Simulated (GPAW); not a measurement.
Wanted: an ASE script for a GPAW 26.7.0 run.

| Property | Result |
| --- | --- |
| Task | equation of state |
| Functional | PBEsol |
| Potentials or basis | PAW data sets generated in the run's folder for this functional |
| Cutoff | 600 eV |
| Basis | pw |
| k mesh | 8 × 8 × 8 |
| Occupations | fermi-dirac, width 0.05 eV |
| Spin | no spin polarisation |
| Maxiter | 150 |
| Eos scales | [0.94, 0.96, 0.98, 1.0, 1.02, 1.04, 1.06] |

Crystal: InRh.

```
In Rh
1.0
     3.19600    0.00000    0.00000
     0.00000    3.19600    0.00000
     0.00000    0.00000    3.19600
In Rh
1 1
Direct
  0.50000 0.50000 0.50000
  0.00000 0.00000 0.00000
```

These files were run (other wordings do the same):

run.py

```python
from ase import Atoms
from ase.eos import EquationOfState
from ase.io import Trajectory
from ase.units import GPa
from gpaw import GPAW, PW, setup_paths

setup_paths.insert(0, '.')

atoms = Atoms(['In', 'Rh'],
              cell=[[3.196, 0.0, 0.0],
                    [0.0, 3.196, 0.0],
                    [0.0, 0.0, 3.196]],
              scaled_positions=[[0.5, 0.5, 0.5],
                                [0.0, 0.0, 0.0]],
              pbc=True)

traj = Trajectory('eos.traj', 'w')
volumes, energies = [], []
for x in [0.94, 0.96, 0.98, 1.0, 1.02, 1.04, 1.06]:
    a = atoms.copy()
    a.set_cell(atoms.cell * x**(1 / 3), scale_atoms=True)
    calc = GPAW(mode=PW(600),
                xc='PBEsol',
                kpts={'size': (8, 8, 8), 'gamma': True},
                occupations={'name': 'fermi-dirac', 'width': 0.05},
                nbands=25,
                convergence={'density': 1e-05, 'energy': 1e-05},
                maxiter=150,
                txt=f'eos-{x:.2f}.txt')
    a.calc = calc
    energies.append(a.get_potential_energy(force_consistent=True))
    volumes.append(a.get_volume())
    p = -a.get_stress()[:3].mean() / GPa
    calc.write(f'eos-{x:.2f}.gpw')
    traj.write(a)
    print(f'{x:.2f} {volumes[-1]:10.4f} A^3 {energies[-1]:14.6f} eV {p:9.3f} GPa', flush=True)

v0, e0, B = EquationOfState(volumes, energies, eos='birchmurnaghan').fit()
print(f'V0 = {v0:.4f} A^3, E0 = {e0:.6f} eV, B0 = {B / GPa:.2f} GPa')
```

Potentials or basis: PAW data sets generated in the run's folder for this functional, pw.

Launch:

```sh
$ gpaw-setup -f PBEsol In Rh
$ OMP_NUM_THREADS=1 python run.py
```

It gave:

```yaml
Equilibrium_volume: 16.28 Å³/atom
Bulk_modulus: 172 GPa
Pressure_derivative_of_the_bulk_modulus: 5.2
```

It took 100 s on 1 thread of Arm Neoverse V2, with other jobs on the host, peak memory 0.25 GiB.
